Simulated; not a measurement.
**TiH2: a two-dimensional strain map**

The task, for TiH2: map the energy over biaxial and axial strain.

Computed with an electronic-structure code (DFT PBEsol, scalar-relativistic, plane waves, PAW, unless a step's input says otherwise).

## (1) Starting point

It takes space group Fm-3m (No. 225, cubic). Conventional cell: a = 4.432 Å, b = 4.432 Å, c = 4.432 Å, α = 90.00°, β = 90.00°, γ = 90.00°. Ti (site symmetry m-3m) is surrounded by 8 H at 1.92 Å. H (site symmetry -43m) is surrounded by 4 Ti at 1.92 Å.

Structure file:

```cif
data_structure
_symmetry_space_group_name_H-M 'P 1'
_symmetry_Int_Tables_number 1
_cell_length_a 3.1336
_cell_length_b 3.1336
_cell_length_c 3.1336
_cell_angle_alpha 60.000
_cell_angle_beta 60.000
_cell_angle_gamma 60.000
_cell_volume 21.76
loop_
_atom_site_label
_atom_site_type_symbol
_atom_site_fract_x
_atom_site_fract_y
_atom_site_fract_z
_atom_site_occupancy
Ti1 Ti 0.00000 0.00000 0.00000 1
H1 H 0.25000 0.25000 0.25000 1
H2 H 0.75000 0.75000 0.75000 1
```

The cell is taken as given, not relaxed at this level.

## (2) Zero of energy

The reference gives a free energy of -2506.9031 eV, pressure -5.29 GPa, largest force 0.000 eV/Å and gap on the mesh none (metal). It was computed beforehand with the settings of the runs below.

## (3) Next: a two-dimensional strain map

The cell is strained by p along both x and y and by q along z, with fractional coordinates fixed.

## (4) p = -0.080, q = -0.080

input.yaml

```yaml
crystal:
  lattice:
    - [0.0, 2.038536, 2.038536]
    - [2.038536, 0.0, 2.038536]
    - [2.038536, 2.038536, 0.0]
  atoms:
    - { symbol: Ti, position: [0.0, 0.0, 0.0] }
    - { symbol: H, position: [0.25, 0.25, 0.25] }
    - { symbol: H, position: [0.75, 0.75, 0.75] }
basis:
  ecutwfc: 420
kpoints:
  mp_grid: { grid: [18, 18, 18] }
hamiltonian:
  xc: pbesol
scf:
  occupations: { method: gaussian, width: 0.15 }
output:
  forces: true
  stress: true
  eigenvalues: true
```

The log of the run:

```text
Warning: RAYON_NUM_THREADS=1 ignored (pool sized by the plan → 1); use --threads N
Engine: dft, aarch64-unknown-linux-gnu
Pseudopotentials: kind: paw
Pseudopotential: Ti, paw, valence charge 12, recommended cutoff 420 eV (normal), Ti.paw
Pseudopotential: H, paw, valence charge 1, recommended cutoff 420 eV (normal), H.paw
Functional definition: PBEsol
  exchange = pbesol_x
  correlation = pbesol_c
Crystal: 3 atoms, lattice volume = 16.943 Å³
Basis set: ecut = 420 eV, 331 PW (Γ), exchange–correlation on 40×40×40 points (8 copies of the dense FFT grid, shifted against one another)
Bands: 11, of which v1, the nominal top of the filled ones, is band 7 counted from 1 (6 counted from 0)
Symmetry: 48 space group operations
Space group: Fm-3m (ITA 225), of the structure as read, at distance tolerance 2.6e-5 Å
k-points: 195 of 5832
Non-local potential: Ti, projectors of the file, l = 0: 3, l = 1: 2, l = 2: 3, l = 3: 1
Non-local potential: H, projectors of the file, l = 0: 2, l = 1: 1
PAW form: soft (Blöchl's): semilocal exchange-correlation on the pseudo side does not see the compensation charge
PAW frozen core: Ti, regenerated for the run's functional, and the local potential with it (the file was generated under x = pbe(κ = 0.804, μ = 0.2195149727645171), c = pbe(β = 0.06672455060314922))
PAW one-centre angular grid: Ti, 590 points (default); XC on 64 Gauss nodes
PAW one-centre angular grid: H, 110 points (default); XC on 64 Gauss nodes
Initial density: superposition of atomic densities (neutral atoms: chi_scale 0, normalization atom), corrected by the library's trained network
Initial wavefunctions: pseudopotential atomic-orbital guess
Functional: x = pbesol(κ = 0.804, μ = 0.12345679012345678), c = pbesol(β = 0.046)
SCF iter   1: F=—  HF=-2506.407004 eV  |F-HF|=—  |Δ(HF+E_count)|=         —  Δρ=1.16e-2  dr2=1.35e-2  ethr=1.77e-3  ⟨swp⟩=4.3  Hψ=11085  notcnv=0
preconditioner: auto → none  [metal: Δε(μ)=0.004 eV  Ē_g=8.516 eV  σ=0.150 eV  W_gap=0.01  n_scr=0 (ndim 8)  ℏωp=22.1 eV  f_vac=0.000  D(μ)=1.47/eV (n_scr^D=14)]
SCF iter   2: F=—  HF=-2506.402911 eV  |F-HF|=—  |Δ(HF+E_count)|=   4.09e-3  Δρ=4.27e-3  dr2=1.62e-3  ethr=9.64e-5  ⟨swp⟩=2.6  Hψ=4934  notcnv=0
SCF iter   3: F=—  HF=-2506.402593 eV  |F-HF|=—  |Δ(HF+E_count)|=   3.18e-4  Δρ=1.61e-3  dr2=2.75e-4  ethr=1.16e-5  ⟨swp⟩=2.0  Hψ=2754  notcnv=0
SCF iter   4: F=—  HF=-2506.402533 eV  |F-HF|=—  |Δ(HF+E_count)|=   6.01e-5  Δρ=2.63e-4  dr2=3.14e-6  ethr=1.96e-6  ⟨swp⟩=3.0  Hψ=3607  notcnv=0
SCF iter   5: F=—  HF=-2506.402531 eV  |F-HF|=—  |Δ(HF+E_count)|=   2.32e-6  Δρ=8.90e-6  dr2=7.56e-9  ethr=2.24e-8  ⟨swp⟩=1.8  Hψ=2899  notcnv=0
SCF iter   6: F=-2506.402531 eV  HF=-2506.402531 eV  |F-HF|=2.82e-11  |Δ(HF+E_count)|=   1.69e-9  Δρ=8.48e-7  dr2=6.29e-11  ethr=5.40e-11  ⟨swp⟩=1.5  Hψ=6708  notcnv=0
SCF 1 converged in 6 iterations: F = -2506.402531 eV  dr2 = 6.29e-11
SCF converged after 6 iterations
Free energy (F): -2506.402531 eV
Harris-Foulkes:  -2506.402531 eV  (|F-HF|=2.82e-11)
Internal energy: -2506.385840 eV  (E = F + TS)
E sigma→0 (E₀):  -2506.394186 eV
Entropy (-TS):   -0.016691 eV (-5.564 meV/atom)
Fermi energy:    15.661132 eV
--- Per-component energies (eV) ---
  E_band       = -120.545973
  E_kinetic    = 313.198776
  E_local      = -746.238534  (includes V_loc(G=0)·N_el)
  E_nonlocal   = 12.010380
  E_hartree    = 312.863219
  E_xc         = -119.784335
  E_vxc        = -151.780596  (∫ρ·V_xc dr)
  E_paw        = -1024.652182  (= ΣΔE_a)
  E_vpaw       = -173.459718  (= ΣTr[D̂ρ^β])
  E_aug_tail   = -0.002488  (compensation charges beyond the density's cutoff)
  E_ewald      = -1253.920061
  E_core_change = 0.139384  (= ΣΔE_core)
  E_smearing   = -0.016691  (= −TS)
  E_closure    = 0.000000  (closes the sum)
  Σ components = -2506.402531   (vs F -2506.402531, Δ=0.00e0)
--- Forces (eV/Å), atoms counted from 1 ---
  atom   1  Ti    -0.00000000     0.00000000    -0.00000000
  atom   2  H      0.00000000     0.00000000     0.00000000
  atom   3  H     -0.00000000     0.00000000     0.00000000
  max |Σ_I F_I| component: 8.67e-19 eV/Å
--- Stress (GPa, compression-positive) ---
       48.884010       0.000000       0.000000
       -0.000000      48.884010       0.000000
        0.000000       0.000000      48.884010
  P = ⅓ Tr σ = 48.8840 GPa (488.840 kbar)
--- Band table (eV; the first three rows and the last of 195) ---
  k-point 0: bands = ["-40.8854", "-16.8566", "-16.8566", "-16.8566", "4.0241", "15.3121", "15.3121", "15.3121", "16.7149", "17.7867", "17.7867"]
  k-point 1: bands = ["-40.8803", "-16.8870", "-16.8599", "-16.8599", "4.1243", "14.5671", "15.3560", "15.3560", "17.5441", "17.7546", "17.7546"]
  k-point 2: bands = ["-40.8657", "-16.9738", "-16.8697", "-16.8697", "4.4158", "13.4983", "15.4739", "15.4739", "17.6785", "17.6785", "18.8502"]
  k-point 194: bands = ["-40.6585", "-17.5273", "-17.4198", "-17.1705", "9.3276", "9.6950", "12.8673", "17.1192", "19.1105", "20.8686", "21.6750"]
```

Wall time 3.4 s (1 thread of an Arm CPU, shared host); peak memory 0.31 GiB.

## (5) At p = -0.080, q = 0.000

Edit input.yaml of step 4 so:

```diff
@@ -2,4 +2,4 @@
   lattice:
-    - [0.0, 2.038536, 2.038536]
-    - [2.038536, 0.0, 2.038536]
+    - [0.0, 2.038536, 2.2158]
+    - [2.038536, 0.0, 2.2158]
     - [2.038536, 2.038536, 0.0]
```

The log of the run:

```text
Warning: RAYON_NUM_THREADS=1 ignored (pool sized by the plan → 1); use --threads N
[... 7 set-up lines as earlier in the session ...]
Crystal: 3 atoms, lattice volume = 18.416 Å³
Basis set: ecut = 420 eV, 347 PW (Γ), exchange–correlation on 48×48×40 points (8 copies of the dense FFT grid, shifted against one another)
Bands: 11, of which v1, the nominal top of the filled ones, is band 7 counted from 1 (6 counted from 0)
Symmetry: 16 space group operations
Space group: I4/mmm (ITA 139), of the structure as read, at distance tolerance 2.6e-5 Å
k-points: 480 of 5832
[... 9 set-up lines as earlier in the session ...]
SCF iter   1: F=—  HF=-2506.750560 eV  |F-HF|=—  |Δ(HF+E_count)|=         —  Δρ=1.19e-2  dr2=1.51e-2  ethr=1.77e-3  ⟨swp⟩=4.3  Hψ=27383  notcnv=0
preconditioner: auto → none  [metal: Δε(μ)=0.020 eV  Ē_g=7.941 eV  σ=0.150 eV  W_gap=0.07  n_scr=8 (ndim 8)  ℏωp=21.2 eV  f_vac=0.000  D(μ)=0.90/eV (n_scr^D=10)  sad-step TF]
SCF iter   2: F=—  HF=-2506.746617 eV  |F-HF|=—  |Δ(HF+E_count)|=   3.94e-3  Δρ=6.34e-3  dr2=4.66e-3  ethr=1.08e-4  ⟨swp⟩=1.1  Hψ=9173  notcnv=0
SCF iter   3: F=—  HF=-2506.745192 eV  |F-HF|=—  |Δ(HF+E_count)|=   1.42e-3  Δρ=1.68e-3  dr2=4.65e-4  ethr=3.33e-5  ⟨swp⟩=2.0  Hψ=6143  notcnv=0
SCF iter   4: F=—  HF=-2506.745040 eV  |F-HF|=—  |Δ(HF+E_count)|=   1.52e-4  Δρ=3.84e-4  dr2=2.07e-5  ethr=3.32e-6  ⟨swp⟩=2.2  Hψ=8035  notcnv=0
SCF iter   5: F=—  HF=-2506.745035 eV  |F-HF|=—  |Δ(HF+E_count)|=   4.50e-6  Δρ=7.43e-5  dr2=7.68e-7  ethr=1.48e-7  ⟨swp⟩=2.2  Hψ=8016  notcnv=0
SCF iter   6: F=-2506.745035 eV  HF=-2506.745035 eV  |F-HF|=4.93e-9  |Δ(HF+E_count)|=   3.82e-8  Δρ=8.69e-6  dr2=1.06e-8  ethr=7.14e-10  ⟨swp⟩=5.6  Hψ=24298  notcnv=0
SCF 1 converged in 6 iterations: F = -2506.745035 eV  dr2 = 1.06e-8
SCF converged after 6 iterations
Free energy (F): -2506.745035 eV
Harris-Foulkes:  -2506.745035 eV  (|F-HF|=4.93e-9)
Internal energy: -2506.734612 eV  (E = F + TS)
E sigma→0 (E₀):  -2506.739823 eV
Entropy (-TS):   -0.010424 eV (-3.475 meV/atom)
Fermi energy:    14.309194 eV
--- Per-component energies (eV) ---
  E_band       = -139.819436
  E_kinetic    = 308.815147
  E_local      = -792.322028  (includes V_loc(G=0)·N_el)
  E_nonlocal   = 11.742741
  E_hartree    = 327.303749
  E_xc         = -118.463357
  E_vxc        = -150.023933  (∫ρ·V_xc dr)
  E_paw        = -1024.102838  (= ΣΔE_a)
  E_vpaw       = -172.632849  (= ΣTr[D̂ρ^β])
  E_aug_tail   = -0.002612  (compensation charges beyond the density's cutoff)
  E_ewald      = -1219.844798
  E_core_change = 0.139384  (= ΣΔE_core)
  E_smearing   = -0.010424  (= −TS)
  E_closure    = 0.000000  (closes the sum)
  Σ components = -2506.745035   (vs F -2506.745035, Δ=0.00e0)
--- Forces (eV/Å), atoms counted from 1 ---
  atom   1  Ti    -0.00000000     0.00000000    -0.00000000
  atom   2  H      0.00000000    -0.00000000     0.00000000
  atom   3  H      0.00000000    -0.00000000     0.00000000
  max |Σ_I F_I| component: 3.25e-19 eV/Å
--- Stress (GPa, compression-positive) ---
       24.412726       0.000000       0.000000
        0.000000      24.412726       0.000000
        0.000000       0.000000      24.899015
  P = ⅓ Tr σ = 24.5748 GPa (245.748 kbar)
--- Band table (eV; the first three rows and the last of 480) ---
  k-point 0: bands = ["-42.3909", "-18.5075", "-18.4290", "-18.4290", "2.9947", "13.6616", "14.1820", "14.1820", "15.3108", "15.7033", "16.5975"]
  k-point 1: bands = ["-42.3873", "-18.5170", "-18.4460", "-18.4306", "3.0861", "13.2683", "13.9024", "14.2221", "15.6874", "16.0896", "16.5609"]
  k-point 2: bands = ["-42.3768", "-18.5580", "-18.4808", "-18.4351", "3.3532", "12.3070", "13.9522", "14.3336", "15.6615", "16.4659", "17.2881"]
  k-point 479: bands = ["-42.2558", "-19.1938", "-18.6065", "-18.6065", "8.1780", "8.4148", "10.6586", "17.3184", "17.3184", "17.4113", "22.1764"]
```

Run time: 9.5 s. Hardware: 1 thread of an Arm CPU, shared host; peak memory 0.37 GiB.

## (6) At p = -0.080, q = 0.080

Edit input.yaml of step 5 so:

```diff
@@ -2,4 +2,4 @@
   lattice:
-    - [0.0, 2.038536, 2.2158]
-    - [2.038536, 0.0, 2.2158]
+    - [0.0, 2.038536, 2.393064]
+    - [2.038536, 0.0, 2.393064]
     - [2.038536, 2.038536, 0.0]
```

The log of the run:

```text
[... 30 lines left out ...]
SCF 1 converged in 6 iterations: F = -2506.860160 eV  dr2 = 9.72e-9
SCF converged after 6 iterations
Free energy (F): -2506.860160 eV
Harris-Foulkes:  -2506.860160 eV  (|F-HF|=6.00e-9)
Internal energy: -2506.854161 eV  (E = F + TS)
E sigma→0 (E₀):  -2506.857160 eV
Entropy (-TS):   -0.006000 eV (-2.000 meV/atom)
Fermi energy:    13.141079 eV
--- Per-component energies (eV) ---
  E_band       = -156.319759
  E_kinetic    = 305.080142
  E_local      = -833.853627  (includes V_loc(G=0)·N_el)
  E_nonlocal   = 11.605180
  E_hartree    = 340.649135
  E_xc         = -117.257996
  E_vxc        = -148.420234  (∫ρ·V_xc dr)
  E_paw        = -1023.693218  (= ΣΔE_a)
  E_vpaw       = -172.023774  (= ΣTr[D̂ρ^β])
  E_aug_tail   = -0.002344  (compensation charges beyond the density's cutoff)
  E_ewald      = -1189.520816
  E_core_change = 0.139384  (= ΣΔE_core)
  E_smearing   = -0.006000  (= −TS)
  E_closure    = 0.000000  (closes the sum)
  Σ components = -2506.860160   (vs F -2506.860160, Δ=0.00e0)
--- Forces (eV/Å), atoms counted from 1 ---
  atom   1  Ti    -0.00000000     0.00000000    -0.00000000
  atom   2  H      0.00000000     0.00000000     0.00000000
  atom   3  H      0.00000000     0.00000000     0.00000000
  max |Σ_I F_I| component: 2.17e-19 eV/Å
--- Stress (GPa, compression-positive) ---
       10.550213       0.000000       0.000000
        0.000000      10.550213       0.000000
        0.000000       0.000000       0.826656
  P = ⅓ Tr σ = 7.3090 GPa (73.090 kbar)
--- Band table (eV; the first three rows and the last of 480) ---
  k-point 0: bands = ["-43.7096", "-19.9295", "-19.7815", "-19.7815", "2.1348", "12.2828", "13.2540", "13.2540", "13.8609", "14.2419", "15.5037"]
  k-point 1: bands = ["-43.7069", "-19.9353", "-19.7970", "-19.7819", "2.2194", "12.1027", "12.7940", "13.2897", "13.8608", "14.9626", "15.4647"]
  k-point 2: bands = ["-43.6991", "-19.9550", "-19.8383", "-19.7833", "2.4673", "11.3516", "12.6690", "13.3902", "13.8845", "15.3593", "16.0444"]
  k-point 479: bands = ["-43.6305", "-20.4237", "-19.8845", "-19.8845", "6.5815", "7.8698", "9.7017", "15.7804", "15.7804", "16.0138", "19.4279"]
```

It took 10 s on 1 thread of an Arm CPU, shared host; peak memory 0.38 GiB.

## (7) At p = 0.000, q = -0.080

Edit input.yaml of step 6 so:

```diff
@@ -2,5 +2,5 @@
   lattice:
-    - [0.0, 2.038536, 2.393064]
-    - [2.038536, 0.0, 2.393064]
-    - [2.038536, 2.038536, 0.0]
+    - [0.0, 2.2158, 2.038536]
+    - [2.2158, 0.0, 2.038536]
+    - [2.2158, 2.2158, 0.0]
   atoms:
```

The log of the run:

```text
[... 30 lines left out ...]
SCF 1 converged in 6 iterations: F = -2506.901256 eV  dr2 = 1.44e-8
SCF converged after 6 iterations
Free energy (F): -2506.901256 eV
Harris-Foulkes:  -2506.901256 eV  (|F-HF|=6.14e-9)
Internal energy: -2506.889963 eV  (E = F + TS)
E sigma→0 (E₀):  -2506.895609 eV
Entropy (-TS):   -0.011293 eV (-3.764 meV/atom)
Fermi energy:    13.013475 eV
--- Per-component energies (eV) ---
  E_band       = -157.916672
  E_kinetic    = 304.918934
  E_local      = -838.264076  (includes V_loc(G=0)·N_el)
  E_nonlocal   = 11.604215
  E_hartree    = 342.076741
  E_xc         = -117.201987
  E_vxc        = -148.346096  (∫ρ·V_xc dr)
  E_paw        = -1023.672445  (= ΣΔE_a)
  E_vpaw       = -171.976987  (= ΣTr[D̂ρ^β])
  E_aug_tail   = -0.002265  (compensation charges beyond the density's cutoff)
  E_ewald      = -1186.488463
  E_core_change = 0.139384  (= ΣΔE_core)
  E_smearing   = -0.011293  (= −TS)
  E_closure    = 0.000000  (closes the sum)
  Σ components = -2506.901256   (vs F -2506.901256, Δ=0.00e0)
--- Forces (eV/Å), atoms counted from 1 ---
  atom   1  Ti     0.00000000    -0.00000000     0.00000000
  atom   2  H     -0.00000000    -0.00000000     0.00000000
  atom   3  H     -0.00000000    -0.00000000     0.00000000
  max |Σ_I F_I| component: 1.30e-18 eV/Å
--- Stress (GPa, compression-positive) ---
        7.103536       0.000000       0.000000
        0.000000       7.103536       0.000000
        0.000000       0.000000       6.743695
  P = ⅓ Tr σ = 6.9836 GPa (69.836 kbar)
--- Band table (eV; the first three rows and the last of 480) ---
  k-point 0: bands = ["-43.8211", "-19.9656", "-19.9656", "-19.9347", "2.1001", "12.6020", "12.6020", "13.0283", "13.8954", "14.3433", "14.9753"]
  k-point 1: bands = ["-43.8186", "-19.9780", "-19.9684", "-19.9403", "2.1838", "12.0629", "12.6352", "12.9265", "14.3277", "14.6307", "14.9465"]
  k-point 2: bands = ["-43.8113", "-20.0221", "-19.9765", "-19.9481", "2.4293", "11.1366", "12.7197", "13.0068", "14.3002", "14.8706", "15.7410"]
  k-point 479: bands = ["-43.6949", "-20.4461", "-20.1846", "-20.1846", "6.2529", "8.6934", "9.7694", "15.7031", "15.7568", "15.7568", "20.3397"]
```

It took 9.9 s on 1 thread of an Arm CPU, shared host; peak memory 0.39 GiB.

## (8) Point p = 0.000, q = 0.080

Edit input.yaml of step 7 so:

```diff
@@ -2,4 +2,4 @@
   lattice:
-    - [0.0, 2.2158, 2.038536]
-    - [2.2158, 0.0, 2.038536]
+    - [0.0, 2.2158, 2.393064]
+    - [2.2158, 0.0, 2.393064]
     - [2.2158, 2.2158, 0.0]
```

The log of the run:

```text
Warning: RAYON_NUM_THREADS=1 ignored (pool sized by the plan → 1); use --threads N
[... 7 set-up lines as earlier in the session ...]
Crystal: 3 atoms, lattice volume = 23.499 Å³
Basis set: ecut = 420 eV, 459 PW (Γ), exchange–correlation on 48×48×48 points (8 copies of the dense FFT grid, shifted against one another)
Bands: 11, of which v1, the nominal top of the filled ones, is band 7 counted from 1 (6 counted from 0)
[... 1 set-up line as earlier in the session ...]
Space group: I4/mmm (ITA 139), of the structure as read, at distance tolerance 2.9e-5 Å
k-points: 480 of 5832
[... 9 set-up lines as earlier in the session ...]
SCF iter   1: F=—  HF=-2506.795768 eV  |F-HF|=—  |Δ(HF+E_count)|=         —  Δρ=9.91e-3  dr2=1.40e-2  ethr=1.77e-3  ⟨swp⟩=4.2  Hψ=27310  notcnv=0
preconditioner: auto → none  [metal: Δε(μ)=0.004 eV  Ē_g=6.478 eV  σ=0.150 eV  W_gap=0.02  n_scr=8 (ndim 8)  ℏωp=18.8 eV  f_vac=0.000  D(μ)=1.33/eV (n_scr^D=14)  sad-step TF]
SCF iter   2: F=—  HF=-2506.792164 eV  |F-HF|=—  |Δ(HF+E_count)|=   3.60e-3  Δρ=5.42e-3  dr2=4.62e-3  ethr=9.99e-5  ⟨swp⟩=1.0  Hψ=9120  notcnv=0
SCF iter   3: F=—  HF=-2506.790819 eV  |F-HF|=—  |Δ(HF+E_count)|=   1.34e-3  Δρ=1.57e-3  dr2=5.73e-4  ethr=3.30e-5  ⟨swp⟩=2.0  Hψ=6159  notcnv=0
SCF iter   4: F=—  HF=-2506.790648 eV  |F-HF|=—  |Δ(HF+E_count)|=   1.72e-4  Δρ=3.63e-4  dr2=2.22e-5  ethr=4.09e-6  ⟨swp⟩=2.6  Hψ=8386  notcnv=0
SCF iter   5: F=—  HF=-2506.790639 eV  |F-HF|=—  |Δ(HF+E_count)|=   8.41e-6  Δρ=6.49e-5  dr2=5.55e-7  ethr=1.59e-7  ⟨swp⟩=2.5  Hψ=8213  notcnv=0
SCF iter   6: F=-2506.790639 eV  HF=-2506.790639 eV  |F-HF|=2.86e-9  |Δ(HF+E_count)|=   1.24e-7  Δρ=8.18e-6  dr2=9.30e-9  ethr=7.14e-10  ⟨swp⟩=5.5  Hψ=23549  notcnv=0
SCF 1 converged in 6 iterations: F = -2506.790639 eV  dr2 = 9.30e-9
SCF converged after 6 iterations
Free energy (F): -2506.790639 eV
Harris-Foulkes:  -2506.790639 eV  (|F-HF|=2.86e-9)
Internal energy: -2506.775368 eV  (E = F + TS)
E sigma→0 (E₀):  -2506.783004 eV
Entropy (-TS):   -0.015272 eV (-5.091 meV/atom)
Fermi energy:    10.752692 eV
--- Per-component energies (eV) ---
  E_band       = -189.431028
  E_kinetic    = 298.556172
  E_local      = -925.675711  (includes V_loc(G=0)·N_el)
  E_nonlocal   = 11.619066
  E_hartree    = 371.256958
  E_xc         = -114.930490
  E_vxc        = -145.322911  (∫ρ·V_xc dr)
  E_paw        = -1023.114031  (= ΣΔE_a)
  E_vpaw       = -171.116570  (= ΣTr[D̂ρ^β])
  E_aug_tail   = -0.002157  (compensation charges beyond the density's cutoff)
  E_ewald      = -1124.624559
  E_core_change = 0.139384  (= ΣΔE_core)
  E_smearing   = -0.015272  (= −TS)
  E_closure    = -0.000000  (closes the sum)
  Σ components = -2506.790639   (vs F -2506.790639, Δ=0.00e0)
--- Forces (eV/Å), atoms counted from 1 ---
  atom   1  Ti    -0.00000000     0.00000000     0.00000000
  atom   2  H     -0.00000000     0.00000000     0.00000000
  atom   3  H      0.00000000     0.00000000    -0.00000000
  max |Σ_I F_I| component: 9.86e-31 eV/Å
--- Stress (GPa, compression-positive) ---
      -13.390357      -0.000000      -0.000000
       -0.000000     -13.390357      -0.000000
       -0.000000      -0.000000     -15.662739
  P = ⅓ Tr σ = -14.1478 GPa (-141.478 kbar)
--- Band table (eV; the first three rows and the last of 480) ---
  k-point 0: bands = ["-46.3531", "-22.5964", "-22.5532", "-22.5532", "0.6566", "10.2727", "10.6405", "10.6405", "11.3925", "11.7858", "12.3726"]
  k-point 1: bands = ["-46.3518", "-22.6002", "-22.5604", "-22.5539", "0.7280", "9.8865", "10.4352", "10.6698", "11.7754", "12.0543", "12.3491"]
  k-point 2: bands = ["-46.3483", "-22.6152", "-22.5769", "-22.5560", "0.9386", "9.0703", "10.4832", "10.7512", "11.7583", "12.2881", "13.0096"]
  k-point 479: bands = ["-46.3076", "-22.8814", "-22.6321", "-22.6321", "5.0494", "5.6557", "7.9138", "12.8824", "12.8824", "12.9568", "16.4266"]
```

Run time: 11 s. Hardware: 1 thread of an Arm CPU, shared host; peak memory 0.4 GiB.

(Part 1 of 2 ends here.)
